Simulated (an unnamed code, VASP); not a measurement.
HgS in VASP and in the unnamed code

INCAR

```
SYSTEM = HgS
ALGO = Normal ; EDIFF = 1E-6
ENCUT = 520 ; GGA = PE
ISIF = 2 ; ISMEAR = 0
LASPH = .TRUE. ; LCHARG = .FALSE.
LREAL = .FALSE. ; LWAVE = .FALSE.
NELM = 100 ; PREC = Accurate
SIGMA = 0.028000000000000004
```

The input KPOINTS:

```
k-points
0
G
  8 8 8
  0 0 0
```

Contents of POSCAR:

```
HgS
1.0
    0.0000000000      2.9258500000      2.9258500000
    2.9258500000      0.0000000000      2.9258500000
    2.9258500000      2.9258500000      0.0000000000
Hg S
1 1
Direct
    0.0000000000      0.0000000000      0.0000000000
    0.7500000000      0.7500000000      0.7500000000
```

The input input.yaml:

```yaml
crystal:
  lattice:
    - [0.0, 2.92585, 2.92585]
    - [2.92585, 0.0, 2.92585]
    - [2.92585, 2.92585, 0.0]
  atoms:
    - { symbol: Hg, position: [0.0, 0.0, 0.0] }
    - { symbol: S, position: [0.75, 0.75, 0.75] }
hamiltonian:
  xc: pbe
  pseudopotentials: { kind: paw }
kpoints:
  mp_grid: { grid: [8, 8, 8] }
scf:
  occupations: { method: gaussian, width: 0.028 }
output:
  forces: true
  stress: true
  eigenvalues: true
```

Measurements of this composition are mostly on another form, of space group No. 152.

Alike in both runs: task single point; functional PBE; k mesh 8 × 8 × 8; occupations gaussian, width 0.028 eV; no spin polarisation.

```csv
,VASP,unnamed code
version,VASP 6.6.1,unnamed code
potentials or method,"VASP PAW PBE potentials, release 64 (Hg, S)",unnamed-code PAW
plane-wave cutoff (eV),520,420
valence electrons in the cell,18,26
```

The unnamed code gave:

```
gap on the k mesh at the Fermi level (eV) : none
pressure (GPa)                            : 4.3
```

Problem. Estimate VASP's values.

Solution. gap on the k mesh at the Fermi level (eV): none; pressure (GPa): 4.7.

A gap of «none» marks a metal or a gap that the smearing closes. The two sets of potentials don't hold the same shells in valence.

Spin-orbit coupling is left out, which matters for the levels of Hg.

Cost of the runs:

- unnamed code: 1.9 s of wall time on 2 threads of an Intel Xeon at 2.5 GHz (Skylake/Cascade Lake), started by `dft run input.yaml --threads 2 --pin off --max-ram 5632MiB --backend cpu --events-out ev --progress --plain --runs-dir out`.

Each time is that of a single run on a shared host, so it is rough. A time includes anything else that the run computed. The unnamed code was a development build.
